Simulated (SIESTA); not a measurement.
The system is BaO.

```xyz
2
Lattice="0.0000 2.7500 2.7500 2.7500 0.0000 2.7500 2.7500 2.7500 0.0000" Properties=species:S:1:pos:R:3 pbc="T T T"
Ba    0.0000    0.0000    0.0000
O     2.7500    2.7500    2.7500
```

```yaml
Program: SIESTA 5.4.2
Task: single point
Functional: PBE
Potentials_or_basis: PseudoDojo 0.4 standard (PBE files)
Basis: DZP (energy shift 0.002 Ry; d shell added on Ba)
Grid_cutoff: 800 Ry
Energy_shift: 0.002 Ry
k_mesh: 8 × 8 × 8
Occupations: fermi-dirac, width 0.05 eV
Spin: no spin polarisation
```

On this cell: pressure 4.3 GPa; largest force zero by symmetry; band gap on the k mesh 1.87 eV, direct.

The same run follows on a disturbed copy (atoms moved at random, drawn with an rms of 0.05 Å):

```
Ba O
1.0
     0.00000    2.75000    2.75000
     2.75000    0.00000    2.75000
     2.75000    2.75000    0.00000
Ba O
1 1
Direct
  0.98774 0.01042 0.00600
  0.50332 0.50623 0.50319
```

Problem. What does the disturbed cell give?

Solution. The energy moves by +0.8 meV/atom; pressure 4.4 GPa; largest force 0.064 eV/Å; band gap on the k mesh 1.89 eV, direct.

Forces on the atoms (eV/Å):
```
Ba  -0.023  0.044  0.039
O    0.023 -0.044 -0.039
```

Caveats: this set's barium file shifts pressures by up to 1 GPa against other sets; semicore shells carry a single zeta, which can move pressures by several GPa and volumes by a few percent; spin-orbit coupling is left out, which moves the levels of the heavy elements; the basis of atomic orbitals isn't converged, which shifts pressures, moduli and gaps.

A k mesh can miss the band edges.

Of two timed runs behind this (PBE single point; inputs of 2 atoms), the shorter needed 43 s of wall time and the longer 48 s, on one thread of Arm Neoverse V1. Launch command: `siesta BaO.fdf > BaO.out 2>&1`. The hosts were shared, so the times are rough.
